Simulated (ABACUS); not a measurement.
# ScB2 (P6/mmm) in ABACUS: further runs

Runs on ScB2. Level: PBE. Tasks: equation of state.

Everything below comes from runs of ABACUS 3.10.1. Logs are shortened: lines on timing, memory, paths and dates and some standing lists are left out, and cuts for length are marked.

**1. The crystal as given**

Symmetry: P6/mmm, No. 191, hexagonal system. The conventional cell has a = 3.150 Å, b = 3.150 Å, c = 3.520 Å, α = 90.00°, β = 90.00°, γ = 120.00°. Sc (site symmetry 6/mmm) is surrounded by 12 B at 2.53 Å. Around B (site symmetry -6m2) lie 3 B at 1.82 Å.

**2. Equation of state, PBE, 9.48 Å³/atom (volume scaled by 0.94)**

File INPUT:

```
INPUT_PARAMETERS
suffix              ScB2
calculation         scf
basis_type          lcao
pseudo_dir          ./
orbital_dir         ./
symmetry            1
dft_functional      pbe
ecutwfc             100
pseudo_rcut         10
nspin               1
nbands              13
ks_solver           genelpa
smearing_method     fd
smearing_sigma      0.00367493
scf_thr             1e-07
scf_nmax            100
mixing_type         broyden
mixing_beta         0.7
cal_force           1
cal_stress          1
out_mul             1
```

File STRU:

```
ATOMIC_SPECIES
Sc 44.9559 Sc.upf
B 10.8100 B.upf

NUMERICAL_ORBITAL
Sc_confined-atom_8au_4s3p3d1f.orb
B_confined-atom_7au_3s3p2d1f.orb

LATTICE_CONSTANT
1.8897261246

LATTICE_VECTORS
3.0856962425 0.0000000000 0.0000000000
-1.5428481212 2.6722913343 0.0000000000
0.0000000000 0.0000000000 3.4481431027

ATOMIC_POSITIONS
Direct

Sc
0.0
1
0.0000000000 0.0000000000 0.0000000000 1 1 1

B
0.0
2
0.6666666667 0.3333333333 0.5000000000 1 1 1
0.3333333333 0.6666666667 0.5000000000 1 1 1
```

File KPT:

```
K_POINTS
0
Gamma
10 10 8 0 0 0
```

Potentials or basis: PseudoDojo NC SR 0.4.1 PBE standard, TZDP LCAO (the cutoffs set its grid).

Launch:

```bash
OMP_NUM_THREADS=1 mpirun -np 4 abacus > log
```

running log:

```text
ABACUS v3.10.1

               Atomic-orbital Based Ab-initio Computation at UStc

 ------------------------------------------------------------------------------------

 READING GENERAL INFORMATION
                           global_out_dir = OUT.ScB2/
                           global_in_card = INPUT
                               pseudo_dir = ./
                              orbital_dir = ./
                                    DSIZE = 4
                                    GSIZE = 1

 READING UNITCELL INFORMATION
                                    ntype = 2
                  lattice constant (Bohr) = 1.88973
              lattice constant (Angstrom) = 1

 READING ATOM TYPE 1
                               atom label = Sc
                      L=0, number of zeta = 4
                      L=1, number of zeta = 3
                      L=2, number of zeta = 3
                      L=3, number of zeta = 1
             number of atom for this type = 1

 READING ATOM TYPE 2
                               atom label = B
                      L=0, number of zeta = 3
                      L=1, number of zeta = 3
                      L=2, number of zeta = 2
                      L=3, number of zeta = 1
             number of atom for this type = 2

                        TOTAL ATOM NUMBER = 3
DIRECT COORDINATES
    atom                   x                   y                   z     mag                  vx                  vy                  vz
taud_Sc1            0.0000000000        0.0000000000        0.0000000000  0.0000        0.0000000000        0.0000000000        0.0000000000
taud_B1            0.6666666667        0.3333333333        0.5000000000  0.0000        0.0000000000        0.0000000000        0.0000000000
taud_B2            0.3333333333        0.6666666667        0.5000000000  0.0000        0.0000000000        0.0000000000        0.0000000000

                          Volume (Bohr^3) = 191.875
                             Volume (A^3) = 28.4329

 Lattice vectors: (Cartesian coordinate: in unit of a_0)
              +3.0857                  +0                  +0
             -1.54285            +2.67229                  +0
                   +0                  +0            +3.44814
 Reciprocal vectors: (Cartesian coordinate: in unit of 2 pi/a_0)
            +0.324076           +0.187105                  -0
                   -0           +0.374211                  -0
                   +0                  -0           +0.290011
 The esolver type has been set to : ksdft_lcao

                PAO radial cut off (Bohr) = 10

 Read in pseudopotential file is Sc.upf
                     pseudopotential type = NC
          exchange-correlation functional = PBE
                 nonlocal core correction = 1
                        valence electrons = 11
                                     lmax = 2
                           number of zeta = 4
                     number of projectors = 6
                           L of projector = 0
[... 5 lines left out ...]
                PAO radial cut off (Bohr) = 10

 Read in pseudopotential file is B.upf
                     pseudopotential type = NC
          exchange-correlation functional = PBE
                 nonlocal core correction = 1
                        valence electrons = 3
                                     lmax = 1
                           number of zeta = 2
                     number of projectors = 4
                           L of projector = 0
                           L of projector = 0
                           L of projector = 1
                           L of projector = 1
     initial pseudo atomic orbital number = 18

 SETUP THE ELECTRONS NUMBER
            electron number of element Sc = 11
      total electron number of element Sc = 11
             electron number of element B = 3
       total electron number of element B = 6
            AUTOSET number of electrons:  = 17
                           occupied bands = 9
                                   NLOCAL = 93
                                   NBANDS = 13
                                   NBANDS = 13
                                   NLOCAL = 93

%%%%%%%%%%%%%%%%%%%%%%%%%%%%%%%%%%%%%%%%%%%%%%%%%%%%%%%%%%%%%%%%%%%%%%%%%%%%%%%%%%%%%%%%%%%%%%%%%%%%%%%%%%
 Warning: the number of valence electrons in pseudopotential > 3 for Sc: [Ar] 3d1 4s2
 Pseudopotentials with additional electrons can yield (more) accurate outcomes, but may be less efficient.
 If you're confident that your chosen pseudopotential is appropriate, you can safely ignore this warning.
%%%%%%%%%%%%%%%%%%%%%%%%%%%%%%%%%%%%%%%%%%%%%%%%%%%%%%%%%%%%%%%%%%%%%%%%%%%%%%%%%%%%%%%%%%%%%%%%%%%%%%%%%%

 SETUP THE PLANE WAVE BASIS
 energy cutoff for charge/potential (unit:Ry) = 400
            fft grid for charge/potential = [ 40, 40, 45 ]
                        fft grid division = [ 5, 5, 3 ]
        big fft grid for charge/potential = [ 8, 8, 15 ]
[... 70 lines left out ...]

 PARALLEL PW FOR WAVE FUNCTIONS
     PROC   COLUMNS(POT)             PW
        1             74           1134
        2             73           1131
        3             74           1132
        4             74           1132
 --------------- sum -------------------
        4            295           4529

 SET NONLOCAL PSEUDOPOTENTIAL PROJECTORS
 SET NONLOCAL PSEUDOPOTENTIAL PROJECTORS
 max number of nonlocal projetors among all species is 6

 -------------------------------------------
 SELF-CONSISTENT
 -------------------------------------------

 SETUP SEARCHING RADIUS FOR PROGRAM TO SEARCH ADJACENT ATOMS
                  longest orb rcut (Bohr) = 8
   longest nonlocal projector rcut (Bohr) = 1.7
                     search radius (Bohr) = 19.4
              searching radius is (Bohr)) = 19.4
         searching radius unit is (Bohr)) = 1.89
                         PeriodicBoundary = 1
                        Radius(unit:lat0) = 10.3
                                   glayer = [ 5, 5, 4 ]
                             glayer_minus = [ 4, 4, 3 ]

Find the coordinate range of the input atom(unit:lat0).
                                  min_tau = [ -18.5, -10.7, -10.3 ]
                                  max_tau = [ 20.1, 12.5, 12.1 ]
                                BoxNumber = [ 9, 9, 7 ]

 SETUP EXTENDED REAL SPACE GRID FOR GRID INTEGRATION
                          real space grid = [ 40, 40, 45 ]
                 big cell numbers in grid = [ 8, 8, 15 ]
             meshcell numbers in big cell = [ 5, 5, 3 ]
                        extended fft grid = [ 13, 13, 19 ]
                dimension of extened grid = [ 35, 35, 54 ]
                            UnitCellTotal = 125
              Atom number in sub-FFT-grid = 3
    Local orbitals number in sub-FFT-grid = 93
                                ParaV.nnr = 174971
                                 init_chg = atomic

 LCAO ALGORITHM --------------- ION=   1  ELEC=   1--------------------------------

 Density error is 0.112562951574
----------------------------------------------------------
     Energy           Rydberg                 eV
----------------------------------------------------------
 E_KohnSham     -108.6181418502      -1477.8256353349
 E_Harris       -111.2192312490      -1513.2152721658
 E_Fermi        0.9727409698         13.2348198674
----------------------------------------------------------
[... 80 lines left out ...]
 Density error is 3.74522607252e-08
----------------------------------------------------------
     Energy           Rydberg                 eV
----------------------------------------------------------
 E_KohnSham     -108.7316035467      -1479.3693609124
 E_KS(sigma->0) -108.7313063206      -1479.3653169435
 E_Harris       -108.7316040127      -1479.3693672524
 E_band         -5.6891949146        -77.4054678709
 E_one_elec     -19.0838239468       -259.6487453052
 E_Hartree      17.9999230208        244.9015166449
 E_xc           -21.3759921317       -290.8352933946
 E_Ewald        -86.2711160368       -1173.7787509197
 E_entropy(-TS) -0.0005944522        -0.0080879377
 E_descf        0.0000000000         0.0000000000
 E_exx          0.0000000000         0.0000000000
 E_Fermi        0.9446184901         12.8521939021
----------------------------------------------------------

 charge density convergence is achieved
 final etot is -1479.3693609 eV
 EFERMI = 12.852193902 eV

 STATE ENERGY(eV) AND OCCUPATIONS    NSPIN == 1
 1/70 kpoint (Cartesian) = 0.0000 0.0000 0.0000 (810 pws)
       1       -35.1972     0.00250000
       2       -13.9456     0.00250000
       3       -13.5827     0.00250000
       4       -13.5827     0.00250000
       5       0.993814     0.00250000
       6        11.3038     0.00250000
       7        11.9209     0.00250000
       8        11.9209     0.00250000
       9        12.4153     0.00249960
      10        17.2070    3.73848e-41
      11        17.2070    3.73848e-41
      12        18.0150    3.58106e-48
      13        18.0150    3.58106e-48
[... 61 lines left out ...]
 6/70 kpoint (Cartesian) = 0.16204 0.28066 0.0000 (778 pws)
       1       -35.1085     0.00750000
       2       -14.2011     0.00750000
       3       -13.8295     0.00750000
       4       -13.7210     0.00750000
       5        5.08595     0.00750000
       6        5.10630     0.00750000
       7        10.8373     0.00750000
       8        10.8964     0.00750000
       9        12.3797     0.00749941
      10        16.4764    2.48451e-34
      11        16.6655    5.66210e-36
      12        18.2268    1.55684e-49
      13        18.4846    8.96803e-52

[... levels at 64 further k points ...]

 correction force for each atom along direction 1 is -2.47210e-14
 correction force for each atom along direction 2 is -1.29942e-14
 correction force for each atom along direction 3 is 5.77073e-14
------------------------------------------------------------------------------------------
 TOTAL-FORCE (eV/Angstrom)
------------------------------------------------------------------------------------------
                       Sc1         0.0000000000         0.0000000000         0.0000000000
                        B1         0.0000000000         0.0000000000         0.0000000000
                        B2         0.0000000000         0.0000000000         0.0000000000
------------------------------------------------------------------------------------------

----------------------------------------------------------------
 TOTAL-STRESS (KBAR)
----------------------------------------------------------------
       126.6490883719        -0.0000000024        -0.0000000000
        -0.0000000024       126.6490883783        -0.0000000000
        -0.0000000000        -0.0000000000       119.9645260698
----------------------------------------------------------------
 TOTAL-PRESSURE: 124.420901 KBAR

 --------------------------------------------
 !FINAL_ETOT_IS -1479.3693609123995429 eV
 --------------------------------------------
```

Run time: 24 s. Hardware: 4 MPI ranks of Intel Xeon at 2.80GHz (Skylake/Cascade Lake), shared host; peak memory 0.64 GiB.

Results:

```yaml
Free_energy: -1479.3694 eV
Pressure: 12.4 GPa
Band_gap_on_the_k_mesh: none (metal or under the smearing width)
Mulliken_charges: Sc -0.17; B +0.09 e
```

Caveat: the atomic orbitals were generated for these runs and aren't a published set; Mulliken charges move with the basis; the basis of atomic orbitals isn't converged, which shifts pressures, moduli and gaps.

**3. Equation of state, PBE, 9.68 Å³/atom (volume scaled by 0.96)**

INPUT is that of step 2.

Edit STRU of step 2 so:

```diff
@@ -12,5 +12,5 @@
 LATTICE_VECTORS
-3.0856962425 0.0000000000 0.0000000000
--1.5428481212 2.6722913343 0.0000000000
-0.0000000000 0.0000000000 3.4481431027
+3.1074272137 0.0000000000 0.0000000000
+-1.5537136068 2.6911109074 0.0000000000
+0.0000000000 0.0000000000 3.4724266007
```

KPT is that of step 2.

Potentials or basis: PseudoDojo NC SR 0.4.1 PBE standard, TZDP LCAO (the cutoffs set its grid).

Launch:

```bash
OMP_NUM_THREADS=1 mpirun -np 4 abacus > log
```

It took 23 s on 4 MPI ranks of Intel Xeon at 2.80GHz (Skylake/Cascade Lake), shared host; peak memory 0.64 GiB.

Results (log left out):

```
Free energy            : -1479.4071 eV
Pressure               : 7.6 GPa
Band gap on the k mesh : none (metal or under the smearing width)
Mulliken charges       : Sc -0.21; B +0.10 e
```

Caveat: the atomic orbitals were generated for these runs and aren't a published set; Mulliken charges move with the basis; the basis of atomic orbitals isn't converged, which shifts pressures, moduli and gaps.

**4. Equation of state, PBE, 9.88 Å³/atom (volume scaled by 0.98)**

INPUT is that of step 3.

Edit STRU of step 3 so:

```diff
@@ -12,5 +12,5 @@
 LATTICE_VECTORS
-3.1074272137 0.0000000000 0.0000000000
--1.5537136068 2.6911109074 0.0000000000
-0.0000000000 0.0000000000 3.4724266007
+3.1288584234 0.0000000000 0.0000000000
+-1.5644292117 2.7096708795 0.0000000000
+0.0000000000 0.0000000000 3.4963751271
```

KPT is that of step 3.

Launch:

```bash
OMP_NUM_THREADS=1 mpirun -np 4 abacus > log
```

Run time: 23 s. Hardware: 4 MPI ranks of Intel Xeon at 2.80GHz (Skylake/Cascade Lake), shared host; peak memory 0.64 GiB.

The run converged. Its results:

| Item | Value |
| --- | --- |
| Free energy | -1479.4274 eV |
| Pressure | 3.2 GPa |
| Band gap on the k mesh | none (metal or under the smearing width) |
| Mulliken charges | Sc -0.25; B +0.12 e |

Caveat: the atomic orbitals were generated for these runs and aren't a published set; Mulliken charges move with the basis; the basis of atomic orbitals isn't converged, which shifts pressures, moduli and gaps.

**5. Equation of state, PBE, 10.08 Å³/atom**

INPUT is that of step 4.

Edit STRU of step 4 so:

```diff
@@ -12,5 +12,5 @@
 LATTICE_VECTORS
-3.1288584234 0.0000000000 0.0000000000
--1.5644292117 2.7096708795 0.0000000000
-0.0000000000 0.0000000000 3.4963751271
+3.1500000000 0.0000000000 0.0000000000
+-1.5750000000 2.7279800219 0.0000000000
+0.0000000000 0.0000000000 3.5200000000
```

KPT is that of step 4.

Launch:

```bash
OMP_NUM_THREADS=1 mpirun -np 4 abacus > log
```

Run time: 22 s. Hardware: 4 MPI ranks of Intel Xeon at 2.80GHz (Skylake/Cascade Lake), shared host; peak memory 0.64 GiB.

It converged, with:

```yaml
Free_energy: -1479.4320 eV
Pressure: -0.7 GPa
Band_gap_on_the_k_mesh: none (metal or under the smearing width)
Mulliken_charges: Sc -0.29; B +0.14 e
```

Caveat: the atomic orbitals were generated for these runs and aren't a published set; Mulliken charges move with the basis; the basis of atomic orbitals isn't converged, which shifts pressures, moduli and gaps.

**6. Equation of state, PBE, 10.28 Å³/atom (volume scaled by 1.02)**

INPUT is that of step 5.

Edit STRU of step 5 so:

```diff
@@ -12,5 +12,5 @@
 LATTICE_VECTORS
-3.1500000000 0.0000000000 0.0000000000
--1.5750000000 2.7279800219 0.0000000000
-0.0000000000 0.0000000000 3.5200000000
+3.1708615351 0.0000000000 0.0000000000
+-1.5854307676 2.7460466413 0.0000000000
+0.0000000000 0.0000000000 3.5433119377
```

KPT is that of step 5.

Potentials or basis: PseudoDojo NC SR 0.4.1 PBE standard, TZDP LCAO (the cutoffs set its grid).

Launch:

```bash
OMP_NUM_THREADS=1 mpirun -np 4 abacus > log
```

It took 21 s on 4 MPI ranks of Intel Xeon at 2.80GHz (Skylake/Cascade Lake), shared host; peak memory 0.64 GiB.

It converged, with:

```yaml
Free_energy: -1479.4222 eV
Pressure: -4.4 GPa
Band_gap_on_the_k_mesh: none (metal or under the smearing width)
Mulliken_charges: Sc -0.33; B +0.16 e
```

Caveat: the atomic orbitals were generated for these runs and aren't a published set; Mulliken charges move with the basis; the basis of atomic orbitals isn't converged, which shifts pressures, moduli and gaps.

**7. Equation of state, PBE, 10.49 Å³/atom (volume scaled by 1.04)**

INPUT is that of step 6.

Edit STRU of step 6 so:

```diff
@@ -12,5 +12,5 @@
 LATTICE_VECTORS
-3.1708615351 0.0000000000 0.0000000000
--1.5854307676 2.7460466413 0.0000000000
-0.0000000000 0.0000000000 3.5433119377
+3.1914521220 0.0000000000 0.0000000000
+-1.5957260610 2.7638786126 0.0000000000
+0.0000000000 0.0000000000 3.5663211014
```

KPT is that of step 6.

Launch:

```bash
OMP_NUM_THREADS=1 mpirun -np 4 abacus > log
```

Wall time 20 s (4 MPI ranks of Intel Xeon at 2.80GHz (Skylake/Cascade Lake), shared host); peak memory 0.64 GiB.

It converged, with:

```
Free energy            : -1479.3995 eV
Pressure               : -7.6 GPa
Band gap on the k mesh : none (metal or under the smearing width)
Mulliken charges       : Sc -0.37; B +0.18 e
```

Caveat: the atomic orbitals were generated for these runs and aren't a published set; Mulliken charges move with the basis; the basis of atomic orbitals isn't converged, which shifts pressures, moduli and gaps.

**8. Equation of state, PBE, 10.69 Å³/atom (volume scaled by 1.06)**

INPUT is that of step 7.

Edit STRU of step 7 so:

```diff
@@ -12,5 +12,5 @@
 LATTICE_VECTORS
-3.1914521220 0.0000000000 0.0000000000
--1.5957260610 2.7638786126 0.0000000000
-0.0000000000 0.0000000000 3.5663211014
+3.2117803906 0.0000000000 0.0000000000
+-1.6058901953 2.7814834096 0.0000000000
+0.0000000000 0.0000000000 3.5890371349
```

KPT is that of step 7.

Launch:

```bash
OMP_NUM_THREADS=1 mpirun -np 4 abacus > log
```

Wall time 22 s (4 MPI ranks of Intel Xeon at 2.80GHz (Skylake/Cascade Lake), shared host); peak memory 0.64 GiB.

The run converged. Its results:

```yaml
Free_energy: -1479.3649 eV
Pressure: -10.6 GPa
Band_gap_on_the_k_mesh: none (metal or under the smearing width)
Mulliken_charges: Sc -0.41; B +0.20 e
```

Caveat: the atomic orbitals were generated for these runs and aren't a published set; Mulliken charges move with the basis; the basis of atomic orbitals isn't converged, which shifts pressures, moduli and gaps.

**9. Equation of state, PBE**

Potentials or basis: PseudoDojo NC SR 0.4.1 PBE standard, TZDP LCAO (the cutoffs set its grid).

No new run: the results of the series are fitted here.

What came out:

```
Equilibrium volume                        : 10.04 Å³/atom
Bulk modulus at fixed shape and positions : 192 GPa
Pressure derivative of the bulk modulus   : 3.8
```

Energy against volume, from the lowest point:
| volume (Å³/atom) | energy (meV/atom) |
| --- | --- |
| 9.478 | 20.87 |
| 9.679 | 8.30 |
| 9.881 | 1.53 |
| 10.083 | 0.00 |
| 10.284 | 3.26 |
| 10.486 | 10.83 |
| 10.688 | 22.34 |

Caveat: the atomic orbitals were generated for these runs and aren't a published set; the cell was scaled at fixed shape and fractional positions, which overstates the stiffness of a crystal with free parameters, most of all of layers and chains; the basis of atomic orbitals isn't converged, which shifts pressures, moduli and gaps.
